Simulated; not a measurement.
## S2O5F2: 33S NMR of the central transition

Cell: an entry of the Crystallography Open Database (COD), its atoms then relaxed with PBE in this cell.

Space group P-42_1c (No. 114); a = 7.5214, c = 9.2610 Å.

| site | Wyckoff | site symmetry | x | y | z |
| --- | --- | --- | --- | --- | --- |
| S | 8e | 1 | 0.6750 | 0.0790 | 0.1367 |
| O9 | 4d | 2.. | 0.5000 | 0.0000 | 0.2215 |
| O13 | 8e | 1 | 0.7090 | 0.9773 | 0.0102 |
| O21 | 8e | 1 | 0.7990 | 0.1120 | 0.2492 |
| F | 8e | 1 | 0.5950 | 0.2614 | 0.0879 |

One atom of each set is listed.

All values are calculated (DFT, PBE, plane waves and PAW, scalar-relativistic, 420 eV cutoff, Γ-centred 3×3×3 k-points, Fermi–Dirac smearing 0.02 eV), not measured.

33S has I = 3/2 and Q = -69.40 mb (Pyykkö 2018); at 16.4 T its Larmor frequency is ν₀ = 53.7 MHz. Only the quadrupole interaction is simulated: positions count from each site's isotropic chemical shift, and shift anisotropy, dipolar and J coupling are left out.

Simulated pattern of one S site (static powder, Gaussian broadening 50 kHz):

| offset (kHz) | height |
| --- | --- |
| -642.4 | 0 |
| -616.7 | 3 |
| -590.9 | 18 |
| -565.2 | 38 |
| -539.4 | 47 |
| -513.7 | 50 |
| -487.9 | 52 |
| -462.1 | 55 |
| -436.4 | 57 |
| -410.6 | 61 |
| -384.9 | 65 |
| -359.1 | 71 |
| -333.4 | 80 |
| -307.6 | 93 |
| -281.9 | 100 |
| -256.1 | 90 |
| -230.3 | 78 |
| -204.6 | 71 |
| -178.8 | 68 |
| -153.1 | 65 |
| -127.3 | 63 |
| -101.6 | 62 |
| -75.8 | 61 |
| -50.1 | 61 |
| -24.3 | 60 |
| 1.5 | 57 |
| 27.2 | 52 |
| 53.0 | 51 |
| 78.7 | 54 |
| 104.5 | 59 |
| 130.2 | 67 |
| 156.0 | 83 |
| 181.8 | 97 |
| 207.5 | 85 |
| 233.3 | 62 |
| 259.0 | 50 |
| 284.8 | 38 |
| 310.5 | 17 |
| 336.3 | 3 |
| 362.0 | 0 |

Problem. Which |C_Q| and η does the pattern imply?

Solution. The pattern spans 888 kHz before broadening and its centre of gravity is at -136 kHz, which fixes P_Q; the places of the horns and steps fix η. That gives P_Q = 17.1 MHz, |C_Q| = 16.7 MHz and η = 0.34. The sign of C_Q can't be read from the pattern.

With ν_Q/ν₀ up to 0.16, terms beyond second order are no longer negligible.

The run behind this (36 atoms in its input) needed 3.2 min of wall time on one thread of Intel Xeon Platinum 8488C (Sapphire Rapids). Launch command: `dft run input.yaml --threads 1 --pin off --max-ram 3072MiB --backend cpu --events-out ev --progress --plain --runs-dir out`. The host was shared with other jobs. The program was a development build.
